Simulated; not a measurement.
# HgSe: single points about a listed cell

How do energy, forces, pressure and gap of HgSe change under random distortions, swapped elements, distortions that keep the symmetry? Each case is one self-consistent run.

Method: DFT PBE, scalar-relativistic, plane waves, PAW.

## 1. The system as given

The structure is cubic, space group Fm-3m (No. 225). The conventional cell has a = 5.809 Å, b = 5.809 Å, c = 5.809 Å, α = 90.00°, β = 90.00°, γ = 90.00°. Around Hg (site symmetry m-3m) lie 6 Se at 2.90 Å. Se (site symmetry m-3m) is surrounded by 6 Hg at 2.90 Å.

Coordinates:

```
Hg Se
1.0
     0.00000    2.90461    2.90461
     2.90461    0.00000    2.90461
     2.90461    2.90461    0.00000
Hg Se
1 1
Direct
  0.00000 0.00000 0.00000
  0.50000 0.50000 0.50000
```

The structure comes from the Materials Project (structure only).

## 2. A change within the space group

What differs from the listed cell: strain xx, yy, zz, yz, xz, xy = -3.5, -3.5, -3.5, +0.0, +0.0, +0.0 %.

Contents of input.yaml:

```yaml
crystal:
  lattice:
    - [0.0, 2.8016725507, 2.8016725507]
    - [2.8016725507, 0.0, 2.8016725507]
    - [2.8016725507, 2.8016725507, 0.0]
  atoms:
    - { symbol: Hg, position: [0.0, 0.0, 0.0] }
    - { symbol: Se, position: [0.5, 0.5, 0.5] }
basis:
  ecutwfc: 420
kpoints:
  mp_grid: { grid: [12, 12, 12] }
hamiltonian:
  xc: pbe
scf:
  occupations: { method: gaussian, width: 0.1 }
output:
  forces: true
  stress: true
  eigenvalues: true
```

On the command line:

```console
$ dft run input.yaml --threads 1 --pin off --max-ram 1331MiB --backend cpu --events-out ev --progress --plain --runs-dir out
```

Output (excerpt; [...] marks lines left out):

```text
Warning: RAYON_NUM_THREADS=1 ignored (pool sized by the plan → 1); use --threads N
[...]
Pseudopotentials: kind: paw
Pseudopotential: Hg, paw, valence charge 20, recommended cutoff 420 eV (normal), Hg.paw
Pseudopotential: Se, paw, valence charge 16, recommended cutoff 420 eV (normal), Se.paw
Functional definition: PBE
[...]
Crystal: 2 atoms, lattice volume = 43.983 Å³
Basis set: ecut = 420 eV, 869 PW (Γ), exchange–correlation on 54×54×54 points (8 copies of the dense FFT grid, shifted against one another)
Bands: 22, of which v1, the nominal top of the filled ones, is band 18 counted from 1 (17 counted from 0)
Symmetry: 48 space group operations
Space group: Fm-3m (ITA 225), of the structure as read, at distance tolerance 3.5e-5 Å
k-points: 72 of 1728
[...]
SCF iter   1: F=—  HF=-19282.548969 eV  |F-HF|=—  |Δ(HF+E_count)|=         —  Δρ=1.08e-3  dr2=8.00e-4  ethr=1.77e-3  ⟨swp⟩=5.4  Hψ=6645  notcnv=0
[...]
SCF iter   6: F=-19282.549787 eV  HF=-19282.549787 eV  |F-HF|=6.47e-9  |Δ(HF+E_count)|=   9.21e-9  Δρ=4.41e-6  dr2=5.51e-9  ethr=2.53e-10  ⟨swp⟩=2.1  Hψ=5819  notcnv=0
[...]
SCF converged after 6 iterations
Free energy (F): -19282.549787 eV
[...]
E sigma→0 (E₀):  -19282.548309 eV
Entropy (-TS):   -0.002957 eV (-1.479 meV/atom)
Fermi energy:    12.798595 eV
[...]
--- Forces (eV/Å), atoms counted from 1 ---
  atom   1  Hg     0.00000000    -0.00000000     0.00000000
  atom   2  Se     0.00000000    -0.00000000     0.00000000
[...]
--- Stress (GPa, compression-positive) ---
        7.486296      -0.000000       0.000000
       -0.000000       7.486296       0.000000
       -0.000000       0.000000       7.486296
  P = ⅓ Tr σ = 7.4863 GPa (74.863 kbar)
--- Band table (eV; the first three rows and the last of 72) ---
  k-point 0: bands = ["-101.8137", "-50.2796", "-50.2796", "-50.2796", "-34.8057", "-34.8057", "-34.8036", "-34.8036", "-34.8036", "-1.2558", "6.0569", "6.0569", "6.0757", "6.0757", "6.0757", "11.5473", "11.5473", "11.5473", "11.7117", "22.0791", "22.0791", "22.0791"]
[...]
```

Run time: 6.3 s. Hardware: 1 thread of an x86-64 CPU, shared host; peak memory 0.38 GiB.

## 3. Random moves and strain, cell strained

Against the listed cell: strain xx, yy, zz, yz, xz, xy = -3.1, -5.2, -1.3, -0.7, -0.7, +0.6 %; atoms moved by 0.25 Å root mean square, at most 0.25 Å.

Contents of input.yaml:

```yaml
crystal:
  lattice:
    - [-0.0038050417, 2.7312066636, 2.8442541626]
    - [2.794236744, -0.0056349473, 2.8460840682]
    - [2.8302248867, 2.7690247118, -0.04162309]
  atoms:
    - { symbol: Hg, position: [0.0143891852, 0.052969209, -0.0010724324] }
    - { symbol: Se, position: [0.4856108148, 0.447030791, 0.5010724324] }
basis:
  ecutwfc: 420
kpoints:
  mp_grid: { grid: [12, 12, 12] }
hamiltonian:
  xc: pbe
scf:
  occupations: { method: gaussian, width: 0.1 }
output:
  forces: true
  stress: true
  eigenvalues: true
```

On the command line:

```console
$ dft run input.yaml --threads 1 --pin off --max-ram 1331MiB --backend cpu --events-out ev --progress --plain --runs-dir out
```

Output (excerpt; [...] marks lines left out):

```text
Warning: RAYON_NUM_THREADS=1 ignored (pool sized by the plan → 1); use --threads N
[...]
[... 4 set-up lines as earlier in the session ...]
[...]
Crystal: 2 atoms, lattice volume = 44.400 Å³
Basis set: ecut = 420 eV, 887 PW (Γ), exchange–correlation on 54×54×54 points (8 copies of the dense FFT grid, shifted against one another)
Bands: 22, of which v1, the nominal top of the filled ones, is band 18 counted from 1 (17 counted from 0)
Symmetry: 1 space group operations
Space group: P1 (ITA 1), of the structure as read, at distance tolerance 3.5e-5 Å
k-points: 868 of 1728 (time reversal used)
[...]
SCF iter   1: F=—  HF=-19282.282001 eV  |F-HF|=—  |Δ(HF+E_count)|=         —  Δρ=1.78e-3  dr2=1.50e-3  ethr=1.77e-3  ⟨swp⟩=5.5  Hψ=82033  notcnv=0
[...]
SCF iter   6: F=-19282.282916 eV  HF=-19282.282917 eV  |F-HF|=5.91e-8  |Δ(HF+E_count)|=   8.72e-8  Δρ=1.02e-5  dr2=6.11e-8  ethr=2.78e-10  ⟨swp⟩=5.1  Hψ=84240  notcnv=0
[...]
SCF converged after 6 iterations
Free energy (F): -19282.282916 eV
[...]
E sigma→0 (E₀):  -19282.280739 eV
Entropy (-TS):   -0.004355 eV (-2.178 meV/atom)
Fermi energy:    12.513571 eV
[...]
--- Forces (eV/Å), atoms counted from 1 ---
  atom   1  Hg    -0.64448216    -0.10035185    -0.96135124
  atom   2  Se     0.64451814     0.10035452     0.96140098
[...]
--- Stress (GPa, compression-positive) ---
       13.019451      -0.641506      -2.910644
       -0.641506       8.409134      -0.471353
       -2.910644      -0.471353      16.437089
  P = ⅓ Tr σ = 12.6219 GPa (126.219 kbar)
--- Band table (eV; the first three rows and the last of 868) ---
  k-point 0: bands = ["-102.0627", "-50.5553", "-50.5389", "-50.5145", "-34.9469", "-34.9440", "-34.9291", "-34.9132", "-34.9097", "-1.5267", "5.3588", "5.5427", "5.6907", "5.7640", "5.8546", "11.4689", "11.6453", "11.8123", "12.3096", "20.2894", "20.6841", "21.6561"]
[...]
```

Run time: 1.9 min. Hardware: 1 thread of an x86-64 CPU, shared host; peak memory 1 GiB.

## 4. One element swapped, cell strained: Se → O, first probe

The change: O takes all sites of Se, and lengths are scaled by 0.871 as a first guess of the size; strain xx, yy, zz, yz, xz, xy = -3.1, -3.1, -3.1, +0.0, +0.0, +0.0 %.

Contents of input.yaml:

```yaml
crystal:
  lattice:
    - [0.0, 2.4516580909, 2.4516580909]
    - [2.4516580909, 0.0, 2.4516580909]
    - [2.4516580909, 2.4516580909, 0.0]
  atoms:
    - { symbol: Hg, position: [0.0, 0.0, 0.0] }
    - { symbol: O, position: [0.5, 0.5, 0.5] }
basis:
  ecutwfc: 420
kpoints:
  mp_grid: { grid: [6, 6, 6] }
hamiltonian:
  xc: pbe
scf:
  occupations: { method: gaussian, width: 0.1 }
output:
  forces: true
  stress: true
  eigenvalues: true
```

On the command line:

```console
$ dft run input.yaml --threads 1 --pin off --max-ram 1331MiB --backend cpu --events-out ev --progress --plain --runs-dir out
```

Output (excerpt; [...] marks lines left out):

```text
[...]
SCF converged after 6 iterations
Free energy (F): -14378.653355 eV
[...]
E sigma→0 (E₀):  -14378.649839 eV
Entropy (-TS):   -0.007032 eV (-3.516 meV/atom)
Fermi energy:    12.668402 eV
[...]
--- Forces (eV/Å), atoms counted from 1 ---
  atom   1  Hg    -0.00000000    -0.00000000    -0.00000000
  atom   2  O      0.00000000    -0.00000000     0.00000000
[...]
--- Stress (GPa, compression-positive) ---
        1.324538      -0.000000      -0.000000
       -0.000000       1.324538      -0.000000
        0.000000      -0.000000       1.324538
  P = ⅓ Tr σ = 1.3245 GPa (13.245 kbar)
--- Band table (eV; the first three rows and the last of 16) ---
  k-point 0: bands = ["-100.5752", "-49.0767", "-49.0767", "-49.0767", "-4.8541", "7.0927", "7.0927", "7.0927", "7.4684", "7.4684", "10.1389", "10.8305", "10.8305", "10.8305", "26.0495", "29.0196", "29.0196"]
[...]
```

It took 1.6 s on 1 thread of an x86-64 CPU, shared host; peak memory 0.29 GiB.

## 5. One element swapped, cell strained: Se → O

Changes to input.yaml since step 4:

```diff
@@ -11,3 +11,3 @@
 kpoints:
-  mp_grid: { grid: [6, 6, 6] }
+  mp_grid: { grid: [14, 14, 14] }
 hamiltonian:
```

On the command line:

```console
$ dft run input.yaml --threads 1 --pin off --max-ram 1331MiB --backend cpu --events-out ev --progress --plain --runs-dir out
```

Output (excerpt; [...] marks lines left out):

```text
Warning: RAYON_NUM_THREADS=1 ignored (pool sized by the plan → 1); use --threads N
[...]
[... 2 set-up lines as earlier in the session ...]
Pseudopotential: O, paw, valence charge 6, recommended cutoff 420 eV (normal), O.paw
[... 1 set-up line as earlier in the session ...]
[...]
Crystal: 2 atoms, lattice volume = 29.472 Å³
Basis set: ecut = 420 eV, 561 PW (Γ), exchange–correlation on 48×48×48 points (8 copies of the dense FFT grid, shifted against one another)
Bands: 17, of which v1, the nominal top of the filled ones, is band 13 counted from 1 (12 counted from 0)
[... 1 set-up line as earlier in the session ...]
Space group: Fm-3m (ITA 225), of the structure as read, at distance tolerance 3.1e-5 Å
k-points: 104 of 2744
[...]
SCF iter   1: F=—  HF=-14378.660472 eV  |F-HF|=—  |Δ(HF+E_count)|=         —  Δρ=1.84e-3  dr2=8.74e-4  ethr=1.77e-3  ⟨swp⟩=4.9  Hψ=7776  notcnv=0
[...]
the search or the solves at the SCF's close seem to have found levels that the self-consistency loop had missed (the run counts 1). By its estimate they hold under 1e-12 electrons; where the run keeps them, the occupations were computed again with them
[...]
SCF converged after 6 iterations
Free energy (F): -14378.661403 eV
[...]
E sigma→0 (E₀):  -14378.659765 eV
Entropy (-TS):   -0.003275 eV (-1.638 meV/atom)
Fermi energy:    12.615226 eV
[...]
--- Forces (eV/Å), atoms counted from 1 ---
  atom   1  Hg    -0.00000000     0.00000000    -0.00000000
  atom   2  O      0.00000000     0.00000000     0.00000000
[...]
--- Stress (GPa, compression-positive) ---
        1.296957       0.000000       0.000000
       -0.000000       1.296957       0.000000
        0.000000       0.000000       1.296957
  P = ⅓ Tr σ = 1.2970 GPa (12.970 kbar)
--- Band table (eV; the first three rows and the last of 104) ---
  k-point 0: bands = ["-100.5667", "-49.0690", "-49.0690", "-49.0690", "-4.8522", "7.0975", "7.0975", "7.0975", "7.4739", "7.4739", "10.1407", "10.8324", "10.8324", "10.8324", "26.0508", "29.0216", "29.0216"]
[...]
```

Run time: 6.8 s. Hardware: 1 thread of an x86-64 CPU, shared host; peak memory 0.35 GiB.

## 6. Summary of results

```
step                                        case  energy (meV/atom)  pressure (GPa)  largest force (eV/Å)  gap on the mesh (eV)
   2             a change within the space group               +0.0             7.5                  0.00                  0.00
   3      random moves and strain, cell strained             +133.8            12.6                  1.16                  0.00
   5  one element swapped, cell strained: Se → O                n/a             1.3                  0.00                  0.00
```

Energies are counted from step 2, with the smearing taken to zero. Other atoms or functionals have another zero of energy (n/a). A gap of 0.00 means none on the mesh at this level.

Among the distorted cells of the listed formula and level the largest force, 1.16 eV/Å, comes in step 3, shared by 2 atoms. The distorted cells of the listed formula and level show no gap on the mesh. The runs treat Hg without spin-orbit coupling.
